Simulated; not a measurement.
Wanted: the native input for a run.

```
Task                : relaxation of cell and atoms
Functional          : SVWN5
Potentials or basis : built-in PAW
Cutoff              : 420 eV (not typed: the program's choice for these potentials)
k mesh              : 12 × 12 × 12
Occupations         : tetrahedron uncorrected
Spin                : no spin polarisation
```

The system is TiH2.

```
Ti H
1.0
    -1.59650    1.59650    2.13350
     1.59650   -1.59650    2.13350
     1.59650    1.59650   -2.13350
Ti H
1 2
Direct
  0.00000 0.00000 0.00000
  0.25000 0.75000 0.50000
  0.75000 0.25000 0.50000
```

One way to write it, as run:

input.yaml

```yaml
crystal:
  lattice:
    - [-1.5965, 1.5965, 2.1335]
    - [1.5965, -1.5965, 2.1335]
    - [1.5965, 1.5965, -2.1335]
  atoms:
    - { symbol: Ti, position: [0.0, 0.0, 0.0] }
    - { symbol: H, position: [0.25, 0.75, 0.5] }
    - { symbol: H, position: [0.75, 0.25, 0.5] }
hamiltonian:
  xc: { exchange: slater, correlation: vwn5 }
  pseudopotentials: { kind: paw, core: small }
kpoints:
  mp_grid: { grid: [12, 12, 12] }
scf:
  occupations: { method: tetrahedron_uncorrected }
output:
  forces: true
  stress: true
relax:
  f_tol: 0.01
  max_steps: 40
  cell: { stress_tol: 0.05 }
```

Potentials or basis: built-in PAW.

The run is started by

```bash
$ dft run input.yaml --threads 2 --pin off --max-ram 5120MiB --backend cpu --events-out ev --progress --plain --runs-dir out
```

It gave:

```json
{
  "Relaxed volume": "6.79 Å³/atom",
  "Relaxed cell": "a = 3.027 Å, b = 3.027 Å, c = 3.027 Å, α = 117.12°, β = 117.12°, γ = 95.07°",
  "Space group after relaxing (to 0.05 Å)": "I4/mmm (No. 139)",
  "Energy gained by relaxing": "14.3 meV/atom",
  "Ionic steps": "7",
  "Pressure after relaxing": "0.0 GPa",
  "Band gap on the k mesh": "none (metal or under the smearing width)"
}
```

Caveat: the plane-wave basis is chosen anew once the cell has moved, so the energies of steps on either side of that aren't comparable; the PAW data sets come from PBE, with cores solved anew for the run's functional, which leaves a small shift of forces and pressure.

Wall time 8.8 s on 2 threads of Intel(R) Xeon(R) Platinum 8259CL CPU @ 2.50GHz (Skylake/Cascade Lake) (shared host), peak memory 0.4 GiB.
